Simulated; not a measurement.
# An input for K₂SnH₆O₆

```yaml
crystal:
  lattice:
    - [3.270499531, 1.8882237846, 4.271]
    - [-3.270499531, 1.8882237846, 4.271]
    - [0.0, -3.7764475692, 4.271]
  atoms:
    - { symbol: K, position: [0.2895964757, 0.2895964757, 0.2895964757] }
    - { symbol: K, position: [0.7104035243, 0.7104035243, 0.7104035243] }
    - { symbol: Sn, position: [0.0, 0.0, 0.0] }
    - { symbol: H, position: [0.2412437912, 0.3632596351, 0.8087864717] }
    - { symbol: H, position: [0.8087864717, 0.2412437912, 0.3632596351] }
    - { symbol: H, position: [0.3632596351, 0.8087864717, 0.2412437912] }
    - { symbol: H, position: [0.7587562088, 0.6367403649, 0.1912135283] }
    - { symbol: H, position: [0.1912135283, 0.7587562088, 0.6367403649] }
    - { symbol: H, position: [0.6367403649, 0.1912135283, 0.7587562088] }
    - { symbol: O, position: [0.3004767627, 0.182582533, 0.796294114] }
    - { symbol: O, position: [0.796294114, 0.3004767627, 0.182582533] }
    - { symbol: O, position: [0.182582533, 0.796294114, 0.3004767627] }
    - { symbol: O, position: [0.6995232373, 0.817417467, 0.203705886] }
    - { symbol: O, position: [0.203705886, 0.6995232373, 0.817417467] }
    - { symbol: O, position: [0.817417467, 0.203705886, 0.6995232373] }
kpoints:
  mp_grid: { grid: [5, 5, 5] }
scf:
  occupations: { method: fermi_dirac, width: 0.02 }
  mixing: { algorithm: broyden, beta: 1.5, ndim: 1, preconditioner: none }
  max_iter: 100
hamiltonian:
  xc: pbe
  pseudopotentials: { kind: paw, frozen_core: stored }
output:
  forces: true
  stress: true
  populations: true
  efg:
    quadrupole_moments_barn: { K: 0.0603, Sn: -0.132, H: 0.00285783, O: -0.02558 }
```

The quadrupole moment typed for Sn is that of the 23.9 keV Mössbauer state of ¹¹⁹Sn; the ground state has I = 1/2 and no quadrupole moment.

```sh
dft run input.yaml --threads 1 --pin off --max-ram 3072MiB --backend cpu --events-out ev --progress --plain --runs-dir out
```

Task: What happens when this input is run?

Result: The input was rejected before any iteration. The input holds mixing far too strong. The program says:

```
Error: invalid value for `scf.mixing.beta`: must be finite and in (0, 1]; got 1.5
```

Against a sound input the change was `scf.mixing`: not typed → {algorithm: broyden, beta: 1.5, ndim: 1, preconditioner: none}; `scf.max_iter`: not typed → 100.

With the sound settings the run converges and gives V_zz (10²¹ V/m²) K -0.74 (η 0.00), Sn -2.49 (η 0.00), H 3.43 (η 0.04), O 10.61 (η 0.92). These hold for the positions as typed, which a relaxation reached. Without spin–orbit coupling (the program notes it for Sn) the gradients can shift by some per cent, and by up to a factor of two, as the program warns. The entry's hydrogen positions were far off; the other atoms hardly move on relaxation.
